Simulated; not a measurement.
# BaGe2 (I4_1/amd): electronic heat capacity and spin susceptibility from the density of states

These are results of an electronic-structure code, DFT PBEsol, scalar-relativistic, plane waves, PAW, not measurements.

Settings: cutoff 420 eV, Γ-centred mesh 10×10×10 on the computed 6-atom cell, Gaussian smearing of 0.10 eV; no spin polarisation.

Relaxed cell: I4_1/amd, a = 4.718 Å, b = 4.718 Å, c = 14.610 Å, α = 90.00°, β = 90.00°, γ = 90.00°, 6 atoms in the primitive cell. Whether it is the stable form of this composition wasn't checked.

The density of states at the Fermi level is 2.354 states/eV in the cell of 6 atoms (2 formula units; both spins, tetrahedra on a 15×15×15 mesh).

Problem. What Sommerfeld coefficient and Pauli susceptibility does this give?

Solution. Per formula unit N(E_F) = 1.177 states/eV. γ = (π²/3) k_B² N(E_F) N_A = 2.357 mJ/(mol K²) per state/eV, so γ = 2.8 mJ/(mol K²), a mole of formula units. χ_P = μ_B² N(E_F) N_A = 3.23×10⁻⁵ emu/mol per state/eV gives 3.8×10⁻⁵ emu/mol. This is the bare band result: a measured γ of the same phase is as a rule larger by a factor 1 + λ from phonons and spin fluctuations, the spin part of χ is larger by the Stoner factor, and a measured χ also holds orbital and core terms. N(E_F) at one energy is sensitive to the mesh where the density of states has sharp peaks.

Spin-orbit coupling is left out, which matters for the bands of heavy elements.

Cost: 1 run of about 4 core-minutes, on Arm Neoverse V2 (shared hosts).